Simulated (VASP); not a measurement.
Crystal: ThH2.

```xyz
3
Lattice="-2.0500 2.0500 2.5150 2.0500 -2.0500 2.5150 2.0500 2.0500 -2.5150" Properties=species:S:1:pos:R:3 pbc="T T T"
Th    0.0000    0.0000    0.0000
H     2.0500    0.0000    1.2575
H     0.0000    2.0500    1.2575
```

| Property | Result |
| --- | --- |
| Program | VASP 6.6.1 |
| Task | single point |
| Functional | PBE |
| Potentials or basis | VASP PAW PBE potentials, release 64 (Th, H) |
| Cutoff | 520 eV |
| k mesh | 9 × 9 × 9 |
| Occupations | fermi-dirac, width 0.05 eV |
| Spin | no spin polarisation |

On this cell: pressure -3.3 GPa; largest force under 0.003 eV/Å; band gap on the k mesh none (metal or under the smearing width).

The same run follows on a disturbed copy (atoms moved at random, drawn with an rms of 0.05 Å):

```
Th H
1.0
    -2.05000    2.05000    2.51500
     2.05000   -2.05000    2.51500
     2.05000    2.05000   -2.51500
Th H
1 2
Direct
  0.99535 0.99818 0.99911
  0.24959 0.75115 0.50348
  0.74608 0.25644 0.49273
```

**Question.** What does the disturbed cell give?

**Answer.** The energy (extrapolated to zero smearing) moves by +1.3 meV/atom; pressure -3.3 GPa; largest force 0.142 eV/Å; band gap on the k mesh none (metal or under the smearing width).

Forces in eV/Å, atoms in the order of the input:
```
Th   0.025 -0.038  0.124
H   -0.019 -0.043 -0.007
H   -0.006  0.081 -0.117
```

Stress tensor (GPa, compression positive):
```
-2.96  0.00 -0.05
 0.00 -3.65  0.46
-0.05  0.46 -3.30
```

Caveats: spin-orbit coupling is left out, which moves the levels of the heavy elements.

Run times: of two timed runs behind this (PBE single point; inputs of 3 atoms), the shorter took 76 s of wall time and the longer 4.6 min, on one MPI rank of Intel Xeon Platinum 8488C (Sapphire Rapids). Launch command: `mpirun -np 1 vasp_std > vasp.out`. The hosts were shared, so the times are rough.
